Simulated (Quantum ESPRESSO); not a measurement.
TiS2:

```
Ti S
1.0
     3.41200    0.00000    0.00000
    -1.70600    2.95488    0.00000
     0.00000    0.00000    5.69500
Ti S
1 2
Cartesian
  0.0000 0.0000 0.0000
  1.7060 0.9850 4.2713
  0.0000 1.9699 1.4238
```

Base run:

```yaml
Program: Quantum ESPRESSO 7.5
Functional: AM05
Potentials_or_basis: PseudoDojo 0.4.1 SR PBE standard
Cutoff: 1143 eV
Density_cutoff: 4572 eV
k_mesh: 9 × 9 × 5
Occupations: fermi-dirac, width 0.05 eV
Spin: no spin polarisation
```

Its results: band gap on the k mesh none (metal or under the smearing width); pressure -3.1 GPa; largest force 0.340 eV/Å.

Question: The run is repeated on the same cell with these changes: functional from AM05 to rev-vdW-DF2. What comes out?

Answer: Band gap on the k mesh none (metal or under the smearing width); pressure -1.2 GPa; largest force 0.061 eV/Å.

Caveats: the potentials were made for another functional, which shifts forces and pressure.

Wall-clock times with 3 atoms in the input: AM05 band structure, 2.3 min; rev-vdW-DF2 band structure, 7.3 min. They ran on one thread of Arm Neoverse V1. Each time covers all that its run computed. The hosts were shared, so the times are rough.
